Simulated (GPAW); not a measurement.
Crystal: Ti3Sn.

```
Sn Ti
1.0
     0.00000    3.30520    3.30520
     3.30520    0.00000    3.30520
     3.30520    3.30520    0.00000
Sn Ti
1 3
Direct
  0.50000 0.50000 0.50000
  0.00000 0.00000 0.00000
  0.25000 0.25000 0.25000
  0.75000 0.75000 0.75000
```

Measurements of this composition are mostly on another form, of space group No. 194.

| Item | Value |
| --- | --- |
| Program | GPAW 26.7.0 |
| Task | relaxation of cell and atoms |
| Functional | PBEsol |
| Dispersion | D3(BJ)+ATM |
| Potentials or basis | PAW data sets generated in the run's folder for this functional |
| Cutoff | 600 eV |
| Basis | pw |
| k mesh | 7 × 7 × 7 |
| Occupations | fermi-dirac, width 0.05 eV |
| Spin | no spin polarisation |

At the start: pressure -10.0 GPa; volume 18.05 Å³/atom.

**Question.** Where does the relaxation end?

**Answer.** Over 4 steps the energy falls by 43.6 meV/atom and the volume is 16.58 Å³/atom (-8.2 %); space group Fm-3m (No. 225, to 0.05 Å).

Step by step:
```
step  energy change (eV)  largest force (eV/Å)  pressure (GPa)  volume (Å³)
   1              0.0000                0.0000           -9.98        72.21
   2             -0.0472                0.0000           -8.79        71.35
   3             -0.1714                0.0000            1.01        65.80
   4             -0.1746                0.0000           -0.08        66.31
```

Final structure:
```
Sn Ti
1.0
     0.00000    3.21259    3.21259
     3.21259    0.00000    3.21259
     3.21259    3.21259    0.00000
Sn Ti
1 3
Direct
  0.50000 0.50000 0.50000
  0.00000 0.00000 0.00000
  0.25000 0.25000 0.25000
  0.75000 0.75000 0.75000
```

Caveat: the real-space grid changes only in steps as the cell moves; pairwise dispersion overbinds metals, which lowers pressure and volume.

Time and hardware: the GPAW run behind this (4 atoms in its input) took 98 s of wall time on one thread of AMD EPYC 9R45 (Zen 5). The host was shared, so the time is rough.
